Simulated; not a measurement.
# TaS2: candidate structures, part 2 of 4

Aim: relax 2 candidate structures of TaS2 by the same steps and rank them by energy.

DFT PBE, scalar-relativistic, plane waves, PAW. Earlier steps stand in the parts before.

### 4 Variant: hubbard.sites [{species: Ta, l: d, u_eff: 8.0}], hubbard.double_counting amf, preconditioner local_kerker

Contents of input.yaml:

```yaml
crystal:
  lattice:
    - [1.6704094644, 0.9644113539, 6.9723695474]
    - [-1.6704094644, 0.9644113539, 6.9723695474]
    - [0.0, -1.9288227078, 6.9723695474]
  atoms:
    - { symbol: Ta, position: [0.8332267032, 0.8332267032, 0.8332267032] }
    - { symbol: S, position: [0.4251712237, 0.4251712237, 0.4251712237] }
    - { symbol: S, position: [0.574602073, 0.574602073, 0.574602073] }
basis:
  ecutwfc: 420
kpoints:
  mp_grid: { grid: [18, 18, 18] }
hamiltonian:
  xc: pbe
  hubbard: { sites: [{ species: Ta, l: d, u_eff: 8.0 }], double_counting: amf }
scf:
  occupations: { method: gaussian, width: 0.1 }
  mixing: { preconditioner: local_kerker }
output:
  forces: true
  eigenvalues: true
  stress: true
```

On the command line:

```console
> dft run input.yaml --threads 1 --pin off --max-ram 2560MiB --backend cpu --events-out ev --progress --plain --runs-dir out
```

Standard output, cut to the lines that bear on the results:

```text
Warning: RAYON_NUM_THREADS=1 ignored (pool sized by the plan → 1); use --threads N
[...]
Ta: projections on atomic orbitals take those of the free atom [Kr 4d10 4f14] 5s2 5p6 5d3 6s2, of charge +0.00 (hamiltonian.pseudopotentials.projection_atoms); the dataset's partial waves leave at most 6.0e-5 of an orbital's norm unspanned inside its sphere
[...]
--- Stress (GPa, compression-positive) ---
        0.302662       0.000000       0.000000
        0.000000       0.302662      -0.000000
        0.000000      -0.000000      -0.114444
  P = ⅓ Tr σ = 0.1636 GPa (1.636 kbar)
--- Band table (eV; the first three rows and the last of 580) ---
  k-point 0: bands = ["-60.4959", "-27.0713", "-26.8673", "-26.8673", "-6.5463", "-4.9466", "1.9510", "5.0012", "5.0012", "6.0637", "6.0637", "6.4403", "8.6376", "10.5830", "10.5830", "10.7875", "10.7875"]
[...]
Occupation matrices written to <dir>
```

Wall time 64 s (1 thread of Arm Neoverse V2, shared host); peak memory 1.3 GiB.

| run | ending | energy change | pressure (GPa) | gap (eV) | force (eV/Å) | cycles | time |
| --- | --- | --- | --- | --- | --- | --- | --- |
| step 3 | converged | 0 | 0.0 | 0.00 | 0.00 | - | 9.8 min |
| variant | converged | -7.0 meV/atom (U changed: no physical gain or loss) | 0.2 | 0.00 | 0.02 | 8 | 64 s |

Changing the Hubbard U and mixing moves the energy by -7.0 meV/atom, and the largest force goes from 0.00 to 0.02 eV/Å. The U term adds an energy of its own, so the shift says nothing about which run is better.

### 5 Second relaxation (candidate A)

Contents of input.yaml:

```yaml
crystal:
  lattice:
    - [1.6704094644, 0.9644113539, 6.9723695474]
    - [-1.6704094644, 0.9644113539, 6.9723695474]
    - [0.0, -1.9288227078, 6.9723695474]
  atoms:
    - { symbol: Ta, position: [0.8332267032, 0.8332267032, 0.8332267032] }
    - { symbol: S, position: [0.4251712237, 0.4251712237, 0.4251712237] }
    - { symbol: S, position: [0.574602073, 0.574602073, 0.574602073] }
basis:
  ecutwfc: 420
kpoints:
  mp_grid: { grid: [18, 18, 18] }
hamiltonian:
  xc: pbe
scf:
  occupations: { method: gaussian, width: 0.1 }
output:
  forces: true
  stress: true
  eigenvalues: true
  write_density: true
  write_potential: true
  elf: true
  volumetric_format: npy
relax:
  adjacent_minimum: "off"
  f_tol: 0.01
  max_steps: 80
  cell: { stress_tol: 0.05 }
```

On the command line:

```console
> dft run input.yaml --threads 1 --pin off --max-ram 2560MiB --backend cpu --events-out ev --progress --plain --runs-dir out
```

Standard output:

```text
Warning: RAYON_NUM_THREADS=1 ignored (pool sized by the plan → 1); use --threads N
basis.fft_grid_basis auto: the FFT boxes are laid along the combinations [[1, -1, 0], [0, 1, 0], [0, -1, 1]] of the cell's own vectors, 3.341, 7.234 and 3.341 Å long. The dense box has 24×50×24 points. Along the cell's own vectors, as sized, it would have 50×50×50, 4.34 times as many. Of the 6 symmetry operations that the crystal satisfies within crystal.symmetry.tolerance (time reversal apart; of a slab, those that keep its plane) the dense box along the cell's own vectors carries 6, and the one as laid loses 4 of those. basis.fft_grid_basis: typed keeps the cell's own vectors: state it where this run's energies or levels are differenced outside the engine with another run's, or held beside a run that keeps those vectors. Those combinations have planes normal to reciprocal vector 3, as the cell's own vectors have. Each planar average written beside output.write_density, output.write_potential has a row for each plane of the box: 24. The volumetric files lie along those combinations, not along the cell's own vectors: a cube or XSF file states them, and fields.json those of NumPy files.
[... 9 set-up lines as earlier in the session ...]
Crystal: 3 atoms, lattice volume = 67.393 Å³
Basis set: ecut = 420 eV, 1343 PW (Γ), FFT grids on a1−a2, a2, −a2+a3, exchange–correlation on 48×100×48 points (8 copies of the dense FFT grid, shifted against one another)
Bands: 17, of which v1, the nominal top of the filled ones, is band 13 counted from 1 (12 counted from 0)
[... 1 set-up line as earlier in the session ...]
Space group: R3m (ITA 160), of the structure as read, at distance tolerance 4.1e-5 Å
k-points: 580 of 5832 (time reversal used)
[... 8 set-up lines as earlier in the session ...]
SCF iter   1: F=—  HF=-11739.566173 eV  |F-HF|=—  |Δ(HF+E_count)|=         —  Δρ=3.26e-3  dr2=3.31e-3  ethr=1.77e-3  ⟨swp⟩=5.9  Hψ=56744  notcnv=0
preconditioner: auto → LDOS  [metal: Δε(μ)=0.008 eV  Ē_g=8.657 eV  σ=0.100 eV  W_gap=0.04  n_scr=16 (ndim 8)  ℏωp=18.6 eV  f_vac=0.137  D(μ)=2.38/eV (n_scr^D=22)  β→1.0]
SCF iter   2: F=—  HF=-11739.571089 eV  |F-HF|=—  |Δ(HF+E_count)|=   4.92e-3  Δρ=7.70e-4  dr2=3.18e-4  ethr=1.32e-5  ⟨swp⟩=2.5  Hψ=21865  notcnv=0
SCF iter   3: F=—  HF=-11739.571137 eV  |F-HF|=—  |Δ(HF+E_count)|=   4.77e-5  Δρ=3.02e-4  dr2=7.73e-5  ethr=1.27e-6  ⟨swp⟩=2.9  Hψ=18212  notcnv=0
SCF iter   4: F=—  HF=-11739.571137 eV  |F-HF|=—  |Δ(HF+E_count)|=   5.21e-7  Δρ=1.14e-4  dr2=1.55e-5  ethr=3.09e-7  ⟨swp⟩=2.0  Hψ=13730  notcnv=0
SCF iter   5: F=—  HF=-11739.571137 eV  |F-HF|=—  |Δ(HF+E_count)|=   3.26e-7  Δρ=3.25e-5  dr2=1.13e-6  ethr=6.22e-8  ⟨swp⟩=2.1  Hψ=11478  notcnv=0
SCF iter   6: F=—  HF=-11739.571137 eV  |F-HF|=—  |Δ(HF+E_count)|=   1.02e-7  Δρ=8.93e-6  dr2=1.55e-7  ethr=4.53e-9  ⟨swp⟩=2.4  Hψ=14257  notcnv=0
SCF iter   7: F=-11739.571137 eV  HF=-11739.571137 eV  |F-HF|=1.06e-9  |Δ(HF+E_count)|=   1.43e-8  Δρ=1.42e-6  dr2=1.96e-9  ethr=4.00e-10  ⟨swp⟩=10.4  Hψ=68345  notcnv=0
SCF 1 converged in 7 iterations: F = -11739.571137 eV  dr2 = 1.96e-9
relax step   1: F+E_penalty+E_count = -11739.57113681 eV  Δ(F+E_penalty+E_count) = +0.000e0 eV  max|allowed force component| = 1.325e-3 eV/Å  Δτ_max = 0.0000 Å  P = +0.008 GPa  Ω = 67.393 Å³  (7 SCF iters, dr2 threshold 1.00e-7 eV, accepted)
[... 1 set-up line as earlier in the session ...]
Initial wavefunctions: pseudopotential atomic-orbital guess (no wavefunctions were taken with the density)
iter 1 solved again at ethr=5.88e-7 eV; its pass at ethr=3.10e-3 eV (dr2=1.47e-4 eV) is discarded
SCF iter   1: F=—  HF=-11739.571122 eV  |F-HF|=—  |Δ(HF+E_count)|=         —  Δρ=1.56e-6  dr2=2.49e-9  ethr=5.88e-7  ⟨swp⟩=3.0  Hψ=84785  notcnv=0
eigensolver tolerance schedule: the retry pair's looser diagonalisation over-reported the residual by 58947.21 of it (diagonalisation noise at an unbounded share of the residual, at the tolerance the schedule requests for it); recorded, not acted on — ethr = c·dr2/N_el stays at c = 1.0e-1
preconditioner: auto → LDOS  [metal: Δε(μ)=0.008 eV  Ē_g=8.645 eV  σ=0.100 eV  W_gap=0.04  n_scr=16 (ndim 8)  ℏωp=18.6 eV  f_vac=0.135  D(μ)=2.38/eV (n_scr^D=22)  β→1.0]
SCF iter   2: F=—  HF=-11739.571137 eV  |F-HF|=—  |Δ(HF+E_count)|=   1.44e-5  Δρ=1.17e-6  dr2=5.93e-10  ethr=9.98e-12  ⟨swp⟩=4.0  Hψ=25235  notcnv=0
SCF iter   3: F=—  HF=-11739.571137 eV  |F-HF|=—  |Δ(HF+E_count)|=  4.00e-11  Δρ=3.71e-7  dr2=1.49e-10  ethr=2.37e-12  ⟨swp⟩=2.1  Hψ=14078  notcnv=0
SCF iter   4: F=-11739.571137 eV  HF=-11739.571137 eV  |F-HF|=9.09e-12  |Δ(HF+E_count)|=  5.46e-12  Δρ=1.71e-7  dr2=2.21e-11  ethr=1.00e-12  ⟨swp⟩=5.8  Hψ=55522  notcnv=0
SCF 2 converged in 4 iterations: F = -11739.571137 eV  dr2 = 2.21e-11
relax step   2: F+E_penalty+E_count = -11739.57113681 eV  Δ(F+E_penalty+E_count) = -1.046e-9 eV  max|allowed force component| = 1.318e-3 eV/Å  Δτ_max = 0.0000 Å  P = +0.008 GPa  Ω = 67.393 Å³  stress off target by 1.73e-2 GPa  SCF on the basis re-selected at this cell (its energy is not comparable with the rows above)  (4 SCF iters)
basis re-selected at this cell: Δ(F+E_penalty+E_count) = -1.046e-9 eV, ΔP = -0.000 GPa vs the last step (what re-selecting the basis moved, of the pressure what is left beyond the Pulay correction that the steps carried, after the strain that the cell walked since its last selection, with what the two solves' SCF thresholds leave and, on support functions, any second-order correction that the steps lacked; it is no measure of the basis error at this ecutwfc). This SCF's stress stands 1.73e-2 GPa from its target on what of the cell is left free (relax.cell.stress_tol is 5.00e-2 GPa) and its largest allowed force component is 1.32e-3 eV/Å (relax.f_tol is 1.00e-2 eV/Å): within both
SCF converged after 4 iterations
Free energy (F): -11739.571137 eV
Harris-Foulkes:  -11739.571137 eV  (|F-HF|=9.09e-12)
Internal energy: -11739.559226 eV  (E = F + TS)
E sigma→0 (E₀):  -11739.565181 eV
Entropy (-TS):   -0.011911 eV (-3.970 meV/atom)
Fermi energy:    7.472795 eV
--- Per-component energies (eV) ---
  E_band       = -243.613055
  E_kinetic    = 579.251980
  E_local      = -1963.032096  (includes V_loc(G=0)·N_el)
  E_nonlocal   = 70.966215
  E_hartree    = 785.594357
  E_xc         = -412.818759
  E_vxc        = -379.066226  (∫ρ·V_xc dr)
  E_paw        = -9597.140488  (= ΣΔE_a)
  E_vpaw       = -122.921778  (= ΣTr[D̂ρ^β])
  E_aug_tail   = 0.000155  (compensation charges beyond the density's cutoff)
  E_ewald      = -1202.380590
  E_smearing   = -0.011911  (= −TS)
  E_closure    = -0.000000  (closes the sum)
  Σ components = -11739.571137   (vs F -11739.571137, Δ=0.00e0)
--- Forces (eV/Å), atoms counted from 1 ---
  atom   1  Ta     0.00000000     0.00000000     0.00005681
  atom   2  S      0.00000000     0.00000000    -0.00131782
  atom   3  S      0.00000000     0.00000000     0.00126070
  max |Σ_I F_I| component: 3.04e-7 eV/Å
--- Stress (GPa, compression-positive) ---
        0.002752       0.000000       0.000000
        0.000000       0.002752      -0.000000
        0.000000      -0.000000       0.017266
  P = ⅓ Tr σ = 0.0076 GPa (0.076 kbar)
--- Band table (eV; the first three rows and the last of 580) ---
  k-point 0: bands = ["-60.5349", "-27.0445", "-26.9325", "-26.9325", "-6.5448", "-4.9367", "1.7662", "5.0353", "5.0353", "6.1514", "6.1514", "6.4396", "8.2601", "10.6962", "10.6962", "10.8155", "10.8155"]
  k-point 1: bands = ["-60.5345", "-27.0428", "-26.9415", "-26.9346", "-6.5018", "-4.9247", "1.8203", "4.8980", "5.0743", "5.9045", "6.0794", "6.5822", "8.2428", "10.6781", "10.6964", "10.7805", "10.7974"]
  k-point 2: bands = ["-60.5333", "-27.0380", "-26.9673", "-26.9405", "-6.3760", "-4.8896", "1.9768", "4.5380", "5.1865", "5.4967", "5.8873", "6.6774", "8.1638", "10.4499", "10.6982", "10.7149", "11.0460"]
  k-point 579: bands = ["-60.5349", "-27.0445", "-26.9325", "-26.9325", "-6.5027", "-5.0206", "2.1028", "5.0313", "5.0313", "5.5126", "6.1594", "6.1594", "8.8119", "10.7132", "10.7132", "10.7874", "10.7874"]
--- Relaxed structure (1 steps of the walk, 1 accepted, 1 SCFs on fresh bases) ---
  F+E_penalty+E_count = -11739.57113681 eV   max|allowed force component| = 1.318e-3 eV/Å   (the final SCF, on the basis selected at the relaxed cell)
  cell:  # Å, volume = 67.3933 Å³
    - [1.6704094643755452, 0.9644113539141186, 6.9723695474]
    - [-1.6704094643755452, 0.9644113539141186, 6.9723695474]
    - [0.0, -1.9288227078282385, 6.9723695474]
  atoms:
    - { symbol: Ta, position: [0.8332267032, 0.8332267032, 0.8332267032] }
    - { symbol: S, position: [0.4251712237, 0.4251712237, 0.42517122369999993] }
    - { symbol: S, position: [0.5746020730000001, 0.5746020730000001, 0.5746020730000002] }
```

Wall time 2.7 min (1 thread of Arm Neoverse V2, shared host); peak memory 0.94 GiB.

Step by step:

```csv
step,E - E(step 1) (eV/cell),largest force component (eV/Å),pressure (GPa),volume (Å³)
1,0.0000,0.0013,0.01,67.39
2,0.0000,0.0013,0.01,67.39
```

Step 1 is the start. Step 2 repeats the geometry before it on a plane-wave basis chosen anew for that cell, so its energy need not be comparable with the rows above.

Lengths and angles in the start's conventional setting:

|  | before | after | change |
| --- | --- | --- | --- |
| a (Å) | 3.341 | 3.341 | 0.0 % |
| b (Å) | 3.341 | 3.341 | 0.0 % |
| c (Å) | 20.917 | 20.917 | 0.0 % |
| volume (Å³/atom) | 22.46 | 22.46 | 0.0 % |
| shortest distance (Å) | 2.482 | 2.482 | 0.0 % |
| space group (0.01 Å) | R3m | R3m | same |

The run keeps the 6 symmetry operations of the start, so it could not have lowered the symmetry.

Axes a, b and c in the maps are those of this run's conventional cell (a, b, c = 3.341, 3.341, 20.917 Å).

Density in a lattice plane of the grid's cell (edges 3.34 and 20.92 Å, at 0.000 of the third edge), which holds Ta and S.

Values in e/Å³, 12 rows by 6 columns:
```
0.09 0.14 0.33 0.48 0.33 0.14
3.27 3.72 0.35 0.20 0.34 3.71
0.09 0.14 0.33 0.48 0.33 0.14
0.02 0.02 0.01 0.01 0.01 0.02
0.38 1.10 0.33 0.10 0.33 1.10
0.22 0.23 0.34 0.67 0.35 0.23
0.36 1.10 0.33 0.11 0.33 1.10
0.02 0.02 0.01 0.01 0.01 0.02
0.05 0.10 0.33 0.54 0.32 0.10
0.13 0.16 0.35 0.67 0.35 0.16
0.05 0.10 0.33 0.55 0.33 0.10
0.00 0.01 0.01 0.01 0.01 0.01
```
Columns run along the first of these edges and rows up along the second, over one cell in 6 and 12 even steps from the bottom left corner. Atoms in the plane (fractional): Ta at (0.00, 0.83), S at (0.00, 0.43), S at (0.00, 0.57).

ELF in the same plane.

Ten even steps from ' ' (0.00) to '@' (0.89):
```
  ..++##++..
..--%%%%%%--
++%%..==..%%
##==--**--==
..--##%%%%--
    --++--  
##==      ==
@@@@##  ##@@
++@@**..**@@
......--....
++@@**..**@@
@@@@##  ##@@
##==      ==
    --++--  
  ..%%@@##..
::::--==--::
--::..::..::
  ::%%@@%%::
    ++%%++  
            
```
Columns run along the first of these edges and rows up along the second, over one cell in 6 and 20 even steps from the bottom left corner. Atoms in the plane (fractional): Ta at (0.00, 0.83), S at (0.00, 0.43), S at (0.00, 0.57).

Both are smooth fields of the valence electrons: close to the nuclei they are not physical.

Outside the cores ELF peaks at 0.94 beside S, off the lines to its neighbours, 0.9 Å from S; 0.87 on the S–Ta line, 0.8 Å from S.

### 6 Variant: preconditioner resta

Edit input.yaml of step 5 so:

```diff
@@ -17,14 +17,6 @@
   occupations: { method: gaussian, width: 0.1 }
+  mixing: { preconditioner: resta }
 output:
   forces: true
+  eigenvalues: true
   stress: true
-  eigenvalues: true
-  write_density: true
-  write_potential: true
-  elf: true
-  volumetric_format: npy
-relax:
-  adjacent_minimum: "off"
-  f_tol: 0.01
-  max_steps: 80
-  cell: { stress_tol: 0.05 }
```

On the command line:

```console
> dft run input.yaml --threads 1 --pin off --max-ram 2560MiB --backend cpu --events-out ev --progress --plain --runs-dir out
```

Standard output, cut to the lines that bear on the results:

```text
Warning: RAYON_NUM_THREADS=1 ignored (pool sized by the plan → 1); use --threads N
[...]
[... 4 set-up lines as earlier in the session ...]
[...]
Crystal: 3 atoms, lattice volume = 67.393 Å³
[...]
  atom   3  S      0.00000000     0.00000000     0.00125695
[...]
--- Stress (GPa, compression-positive) ---
        0.003507       0.000000       0.000000
        0.000000       0.003507      -0.000000
        0.000000      -0.000000       0.017337
  P = ⅓ Tr σ = 0.0081 GPa (0.081 kbar)
--- Band table (eV; the first three rows and the last of 580) ---
  k-point 0: bands = ["-60.5348", "-27.0444", "-26.9324", "-26.9324", "-6.5447", "-4.9367", "1.7663", "5.0354", "5.0354", "6.1514", "6.1514", "6.4397", "8.2602", "10.6962", "10.6962", "10.8155", "10.8155"]
[...]
```

It took 51 s on 1 thread of Arm Neoverse V2, shared host; peak memory 0.87 GiB.

| run | ending | energy change | pressure (GPa) | gap (eV) | force (eV/Å) | cycles | time |
| --- | --- | --- | --- | --- | --- | --- | --- |
| step 5 | converged | 0 | 0.0 | 0.00 | 0.00 | - | 2.7 min |
| variant | converged | 0.0 meV/atom | 0.0 | 0.00 | 0.00 | 8 | 51 s |

The changed mixing doesn't alter the result here (within 0.5 meV/atom).

### 7 Candidate B: structure listed in a database for this formula (P6_3/mmc, No. 194)

The structure is hexagonal, space group P6_3/mmc (No. 194). Conventional cell: a = 3.339 Å, b = 3.339 Å, c = 12.551 Å, α = 90.00°, β = 90.00°, γ = 120.00°. Ta (site symmetry -6m2) has 6 S at 2.47 Å as nearest neighbours. S (site symmetry 3m) has 3 Ta at 2.47 Å as nearest neighbours.

```xyz
6
Lattice="3.3385 0.0000 0.0000 -1.6693 2.8912 0.0000 0.0000 0.0000 12.5511" Properties=species:S:1:pos:R:3 pbc="T T T"
Ta    0.0000    0.0000    3.1378
Ta    0.0000    0.0000    9.4133
S     0.0000    1.9275    1.5881
S     1.6693    0.9637    7.8637
S     1.6693    0.9637   10.9630
S     0.0000    1.9275    4.6874
```

### 8 Quick check of gap, pressure and forces (candidate B)

Contents of input.yaml:

```yaml
crystal:
  lattice:
    - [3.3385202152, 0.0, 0.0]
    - [-1.6692601076, 2.8912433174, 0.0]
    - [0.0, 0.0, 12.55107349]
  atoms:
    - { symbol: Ta, position: [0.0, 0.0, 0.25] }
    - { symbol: Ta, position: [0.0, 0.0, 0.75] }
    - { symbol: S, position: [0.33333333, 0.66666667, 0.12653278] }
    - { symbol: S, position: [0.66666667, 0.33333333, 0.62653278] }
    - { symbol: S, position: [0.66666667, 0.33333333, 0.87346722] }
    - { symbol: S, position: [0.33333333, 0.66666667, 0.37346722] }
basis:
  ecutwfc: 420
kpoints:
  mp_grid: { grid: [6, 6, 2] }
hamiltonian:
  xc: pbe
scf:
  occupations: { method: gaussian, width: 0.1 }
  lower_state_search: "off"
output:
  forces: true
  stress: true
  eigenvalues: true
```

On the command line:

```console
> dft run input.yaml --threads 1 --pin off --max-ram 2560MiB --backend cpu --events-out ev --progress --plain --runs-dir out
```

Standard output, cut to the lines that bear on the results:

```text
[...]
SCF converged after 7 iterations
Free energy (F): -23479.088161 eV
[...]
E sigma→0 (E₀):  -23479.067689 eV
Entropy (-TS):   -0.040943 eV (-6.824 meV/atom)
Fermi energy:    8.986850 eV
[...]
--- Forces (eV/Å), atoms counted from 1 ---
  atom   1  Ta     0.00000000     0.00000000     0.00000000
  atom   2  Ta     0.00000000    -0.00000000     0.00000000
  atom   3  S      0.00000000     0.00000000    -0.26281780
  atom   4  S     -0.00000000    -0.00000000    -0.26281780
  atom   5  S     -0.00000000    -0.00000000     0.26281780
  atom   6  S      0.00000000     0.00000000     0.26281780
[...]
--- Stress (GPa, compression-positive) ---
        0.650845       0.000000       0.000000
        0.000000       0.650845       0.000000
        0.000000       0.000000       3.180714
  P = ⅓ Tr σ = 1.4941 GPa (14.941 kbar)
--- Band table (eV; the first three rows and the last of 14) ---
[...]
```

Run time: 2.8 s. Hardware: 1 thread of Arm Neoverse V2, shared host; peak memory 0.36 GiB.

From the probe: pressure 1.5 GPa, largest force 0.26 eV/Å, gap on this mesh none (metal). By this gap the next run takes a mesh of 12×12×4.

[end of part 2 of 4]
